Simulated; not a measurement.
Theory: DFT PBE, scalar-relativistic, plane waves, PAW. All cells share a 420 eV cutoff and Γ-centred k meshes spaced about 0.3 Å⁻¹ or finer (0.25 for metals, 2π included). Collinear spin where magnetic atoms keep a moment.

A is a structure of MoS2 on record, a cell as deposited in COD. B is the lowest cell that a search over 29 trial structures found, relaxed at this level.

A. Space group R3m (No. 160), trigonal, a = 3.163 Å, c = 18.370 Å. Mo has 6 S at 2.36 Å; around S on its first site lie 3 Mo at 2.36 Å; S on its second site is surrounded by 3 Mo at 2.36 Å.

B. Space group P6_3/mmc (No. 194), hexagonal, a = 3.185 Å, c = 14.701 Å. Around Mo lie 6 S at 2.41 Å; S has 3 Mo at 2.41 Å.

Task: Relax A in the same way. Is it the structure of B, and which is lower?

Result: The two differ. A relaxes to R3m (No. 160), level with it within the noise (1 meV/atom apart at most); its volume changes by 21.8 % to 21.54 Å³/atom. A ends with no moments, B has no moments. So large a change with the same bonds points to a soft framework or weak contacts, which PBE without dispersion leaves too open. The search had met this structure but ranked it below its leader.

Weakly bound directions are ill-defined at this level, which has no dispersion term (R3m, P6_3/mmc), and this can change margins and order among such cells. Some candidate types were left out of the draw beforehand, so a known form may be missing.

Run times: of two of the runs behind this (PBE cell relaxation; inputs of 3 to 6 atoms), the shorter needed 17 s of wall time and the longer 29 s, on one thread of AMD EPYC 9R45 (Zen 5). Launch command: `dft run input.yaml --threads 1 --pin off --max-ram 2560MiB --backend cpu --events-out ev --progress --plain --runs-dir out`. The hosts were shared, and the program was a development build.
